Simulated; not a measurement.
CrSiTe3:

```
Te Cr Si
1.0
     3.41526    1.97180    7.25768
    -3.41526    1.97180    7.25768
     0.00000   -3.94360    7.25768
Te Cr Si
6 2 2
Direct
  0.43975 0.07765 0.72118
  0.07765 0.72118 0.43975
  0.72118 0.43975 0.07765
  0.27882 0.56025 0.92235
  0.92235 0.27882 0.56025
  0.56025 0.92235 0.27882
  0.66619 0.66619 0.66619
  0.33381 0.33381 0.33381
  0.05220 0.05220 0.05220
  0.94780 0.94780 0.94780
```

The cell is a database's computed one.

Base run:

* Program: an electronic-structure code
* Functional: PBEsol
* Potentials or basis: built-in PAW
* Cutoff: 420 eV (not typed: the program's choice for these potentials)
* k mesh: 4 × 4 × 4
* Occupations: fermi-dirac, width 0.05 eV
* Spin: collinear spin, ferromagnetic start
* Starting moments: [0.0, 0.0, 0.0, 0.0, 0.0, 0.0, 3.75, 3.75, 0.0, 0.0] μB
* Fixed moment: 7.5 μB

Its results: pressure -1.5 GPa; site moments Te -0.00; Cr +3.25; Si +0.05 μB; largest force 0.206 eV/Å.

**Question.** The run is repeated on the same cell with these changes: fixed moment from 7.5 μB to 12 μB; moments at the start from [0.0, 0.0, 0.0, 0.0, 0.0, 0.0, 3.75, 3.7 to [0.0, 0.0, 0.0, 0.0, 0.0, 0.0, 6.0, 6.0,. What comes out?

**Answer.** Pressure 1.5 GPa; site moments Te +0.19; Cr +3.81; Si +0.12 μB; largest force 1.011 eV/Å.

Caveats: the total moment is fixed, so each spin has its own Fermi level; only a ferromagnetic start was run, and an antiferromagnetic order may lie lower in energy; the PAW data sets come from PBE, with cores solved anew for the run's functional, which leaves a small shift of forces and pressure; the thresholds are loose for stress; forces of over 1 eV/Å show positions far from the minimum, so gaps and moduli don't describe the material at rest (some runs).

Of two timed runs behind this (PBEsol single point; inputs of 10 atoms), the shorter took 17 s of wall time and the longer 22 s, on 4 threads of Arm Neoverse V1. Launch command: `dft run input.yaml --threads 4 --pin off --max-ram 11264MiB --backend cpu --events-out ev --progress --plain --runs-dir out`. The hosts were shared, so the times are rough. The program was a development build.
